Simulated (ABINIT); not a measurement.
GaP:

```
Ga P
1.0
     3.84172    0.00000    0.00000
    -1.92086    3.32703    0.00000
     0.00000    0.00000    6.33293
Ga P
2 2
Direct
  0.33333 0.66667 0.00005
  0.66667 0.33333 0.50005
  0.33333 0.66667 0.37395
  0.66667 0.33333 0.87395
```

Measurements of this composition are mostly on another form, of space group No. 216.

Program: ABINIT 10.8.3 (patched build). Alike in all runs: task single point; no spin polarisation; cell as given; k mesh 6 × 6 × 3; smearing fermi-dirac 0.05 eV.

Order these runs on this cell by their pressure, lowest first.
A. level LDA; potentials or basis PseudoDojo NC SR LDA v0.4.1 standard; cutoff (eV) 1088
B. level PBE; potentials or basis PseudoDojo NC SR PBE v0.4.1 standard; cutoff (eV) 1088
C. level PBEsol; potentials or basis JTH PAW PBE v2.0; cutoff (eV) 408; fine-grid cutoff 816.342 eV

A (-2.9 GPa), C (-0.5 GPa), B (2.6 GPa).

Caveats: an odd mesh through Γ misses points on the zone boundary, where band edges often lie; the PAW data sets were made with another functional, which shifts forces and pressure a little (some runs).

Wall-clock times with 4 atoms in the input: PBEsol single point, 22 s on one thread of Arm Neoverse V2; PBE single point, 81 s on one thread of Arm Neoverse V2; LDA single point, 99 s on one thread of Arm Neoverse V1. The times give a sense of scale, and aren't a controlled comparison. The hosts were shared, so the times are rough.
